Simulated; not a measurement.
57Fe Mössbauer parameters in FePO4

Cell: a measured structure from the Crystallography Open Database (COD), ions relaxed with PBE at fixed cell.

```xyz
18
Lattice="5.0270 0.0000 0.0000 -2.5135 4.3535 0.0000 0.0000 0.0000 11.2340" Properties=species:S:1:pos:R:3 pbc="T T T"
Fe    2.2770    0.0000    3.7447
Fe   -1.1385    1.9719    7.4893
Fe    1.3750    2.3816    0.0000
P     2.2684    0.0000    9.3617
P    -1.1342    1.9645    1.8723
P     1.3793    2.3890    5.6170
O     1.2633    1.4118    4.4194
O     3.1727    0.3882    8.1641
O     3.1045    2.5536    0.6748
O     0.5910    1.7999    6.8146
O    -1.2502    2.9417    3.0699
O     0.6592    3.9653   10.5592
O     1.3588    1.1750    9.7918
O     3.3300    0.5893    2.3025
O     2.8517    2.5892    6.0472
O     0.3382    1.7643    1.4422
O    -1.1547    3.1785    8.9315
O     0.8165    3.7642    5.1868
```

Atoms are numbered from 1 in the order listed; like atoms form one site, named after its first atom.

All values are calculated (DFT, PBE, plane waves and PAW, scalar-relativistic, collinear spin, 420 eV cutoff, Γ-centred 6×6×2 k-points, Fermi–Dirac smearing 0.02 eV), not measured. Start moments as typed (μB): 5 on each Fe, none on the rest. The program fits them to the shells of the files, so those used differ somewhat.

Isomer shifts (against α-Fe) follow from the electron density at the nucleus, δ = α(ρ − ρ₀), with α = -0.366 mm s⁻¹ a₀³ and ρ₀ = 14904.00 a₀⁻³ from a line fitted to 10 measured compounds at this level of theory (rms miss 0.11 mm/s). ΔE_Q = ½eQV_zz(1 + η²/3)^½ with Q = 0.160 b for the 14.4 keV state. B_c is the Fermi-contact field along the atom's own moment; orbital and dipolar fields are not included.

Problem. Where do the absorption lines lie when the magnetic splitting is averaged out (above the ordering temperature, with the gradients of this state)?

Solution. Fe (3 atoms a cell): δ = 0.46, |ΔE_Q| = 0.45 mm/s, a doublet at 0.24 and 0.68 mm/s.

Problem. And the six lines of Fe from the contact field alone, leaving the quadrupole term aside?

Solution. With |B_c| = 31.2 T and nuclear moments 0.090604 and -0.15532 μN the lines lie at -4.58, -2.46, -0.34, 1.25, 3.37, 5.49 mm/s, in the ratio 3:2:1:1:2:3 for a powder. High-spin Fe(III) in oxides shows about 50 T, so a measured sextet would be far wider.

Runs of this kind can end above the lowest electronic state. With these PAW files V_zz is typically within 2 to 3 % of all-electron values, but misses above 10 % occur on Fe. Measured FePO4 orders antiferromagnetically, but in this run all moments are parallel, as the start or the cell imposes: fields and spin densities carried over to other atoms belong to this order alone, and gaps, moments and gradients can differ too. Semilocal functionals underestimate the core's spin polarisation, so contact fields of ionic iron come out too small in magnitude.

The run behind this (18 atoms in its input) took 53 s of wall time on 4 threads of AMD EPYC 9R14 (Zen 4), with a peak memory of 1.3 GiB. The command was `dft run input.yaml --threads 4 --pin off --max-ram 8192MiB --backend cpu --events-out ev --progress --plain --runs-dir out`. The host was shared with other jobs. The program was a development build.
